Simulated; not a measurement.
**Sensitivity of the gradients in KGaCl4 to the input**

Cell: a measured structure from the Crystallography Open Database (COD), its atoms then relaxed with PBE in this cell.

```cif
data_KGaCl4
_symmetry_space_group_name_H-M 'P2_1/c'
_symmetry_Int_Tables_number 14
_cell_length_a 7.2230
_cell_length_b 10.4377
_cell_length_c 11.4585
_cell_angle_alpha 90.000
_cell_angle_beta 125.710
_cell_angle_gamma 90.000
loop_
_atom_site_label
_atom_site_type_symbol
_atom_site_symmetry_multiplicity
_atom_site_Wyckoff_symbol
_atom_site_fract_x
_atom_site_fract_y
_atom_site_fract_z
K K 4 e 0.0256 0.7036 0.2075
Ga Ga 4 e 0.5714 0.4570 0.3159
Cl9 Cl 4 e 0.2011 0.0771 0.6700
Cl13 Cl 4 e 0.7451 0.2880 0.4532
Cl17 Cl 4 e 0.2867 0.9788 0.3094
Cl21 Cl 4 e 0.3802 0.3681 0.5629
```

One atom of each set is listed.

Reference run. All values are calculated (DFT, PBE, plane waves and PAW, scalar-relativistic, 420 eV cutoff, Γ-centred 5×3×3 k-points, Fermi–Dirac smearing 0.02 eV), not measured.

Problem. The input is changed as follows: `scf.occupations`: {method: fermi_dirac, width: 0.02} → {method: methfessel_paxton, width: 2.0}; `scf.max_iter`: not typed → 80. What happens to V_zz (10²¹ V/m²) and η?

Solution. 

```csv
site,V_zz reference,η reference,V_zz changed,η changed
K,-0.65,0.67,-0.68,0.62
Ga,-1.11,0.88,-1.07,0.82
Cl9,18.10,0.02,16.26,0.01
Cl13,18.16,0.14,16.57,0.05
Cl17,18.00,0.12,16.35,0.06
Cl21,18.89,0.12,16.69,0.03
```

The largest change of V_zz is on Cl21, from 18.89 to 16.69. In per cent, |V_zz| changes by +4 on K, -4 on Ga, -12 to -9 on Cl (all sites that start above 0.5). The changed input holds a smearing of electronvolts, so its numbers aren't properties of the crystal.

Run times: of two timed runs behind this (inputs of 24 atoms), the shorter took 54 s of wall time and the longer 2.4 min, on 4 threads of Arm Neoverse V2. Launch command: `dft run input.yaml --threads 4 --pin off --max-ram 8192MiB --backend cpu --events-out ev --progress --plain --runs-dir out`. The hosts were shared with other jobs. The program was a development build.
